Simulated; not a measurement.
## SrC2: strain energy, fitted

SrC2, C2/c, a = 6.955 Å, b = 4.368 Å, c = 7.727 Å, β = 107.5°. The structure is a COD entry; whether it is the stable form wasn't checked. The program: PBEsol, PAW, 420 eV, Γ-centred 4×6×4 mesh on 12 atoms, Gaussian smearing 0.02 eV; no spin polarisation. Series: uniaxial strain along c, with a, b and atoms relaxed; x is the strain in per cent. y is the free energy over the unstrained cell, V0 = 18.652 Å³/atom.

| x (%) | y (meV/atom) |
| --- | --- |
| -6.0 | 4.41 |
| -4.0 | 2.01 |
| -2.0 | 0.51 |
| 0.0 | 0.00 |
| 2.0 | 0.52 |
| 4.0 | ? |
| 6.0 | 4.98 |

Problem. Fit y = c2 x² + c3 x³ to the other rows, turn c2 into a modulus, and predict the missing energy.

Solution. Least squares on the rows shown. y = 0.1304 x² + 0.001314 x³. In eV per unit strain² c2 is 1.304; this is Young's modulus along the axis (E = ½ Y V0 ε²): 2 × 1.304 × 160.2 / (18.652) = 22 GPa. At x = 4.0 the fit asked for gives 2.17 meV/atom. The run gave 2.17 meV/atom, the same to the digits shown.

Time and hardware: 10 of the runs behind this (inputs of 12 atoms) needed 21 s to 5.5 min of wall time each (median 2.3 min), on one thread of Intel Xeon Platinum 8259CL (Skylake/Cascade Lake). The hosts were shared with other jobs. The program was a development build.
